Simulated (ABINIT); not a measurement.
Runs of ABINIT 10.8.3 (patched build) on LaP. It takes space group Fm-3m (No. 225, cubic). Conventional cell: a = 6.025 Å, b = 6.025 Å, c = 6.025 Å, α = 90.00°, β = 90.00°, γ = 90.00°. Around La (site symmetry m-3m) lie 6 P at 3.01 Å. P (site symmetry m-3m) is surrounded by 6 La at 3.01 Å. 

```csv
task,cell,k mesh,cutoff (eV),cutoff smearing ecutsm (Ha),bands in the sums,broadening (eV),scissor shift (eV),tensor components,gap on the mesh (eV),pressure (GPa)
optical spectrum,cell relaxed at zero pressure by an earlier run,"6 × 6 × 6, with 4 shifts",1497,0.5,16,0.05,0,[11],-,(a)
single point,cell relaxed,6 × 6 × 6,1497,-,-,-,-,-,none,0.0
phonons,cell relaxed at zero pressure by an earlier run,"4 × 4 × 4, with 4 shifts",1497,0.5,-,-,-,-,-,0.0
relaxation of cell and atoms,relaxed,6 × 6 × 6,1497,0.5,-,-,-,-,none,0.0
single point,as given,6 × 6 × 6,1361,-,-,-,-,-,none,-1.7
```

Alike in all rows: level PBEsol; potentials or basis PseudoDojo NC SR PBEsol v0.4.1 standard; no spin polarisation; smearing fermi-dirac 0.05 eV.

Estimate the missing entries.

(a) -0.1.

Caveats: the intraband (Drude) term is left out (some runs); spectra need much finer meshes, so this one isn't converged (some runs); independent-particle spectra lack excitons (some runs); the mesh is coarse for a metal's response (some runs).

A k mesh can miss the band edges, and the runs leave out spin-orbit coupling on La.

A gap of «none» marks a metal or a gap under the smearing width.

Cost: 5 timed runs behind this needed 2.1 to 10 min of wall time each (median 2.6 min), on 1 to 4 threads or MPI ranks of Arm Neoverse V2 or Intel Xeon Platinum 8259CL (Skylake/Cascade Lake). Among them: PBEsol single point (2 runs, 2 atoms), 2.1 to 2.6 min each on one thread; PBEsol phonon run, 2.4 min on 4 MPI ranks; PBEsol cell relaxation (2 atoms), 5.3 min on 4 MPI ranks. Each time covers all that its run computed. The hosts were shared with other jobs, which can slow a run.
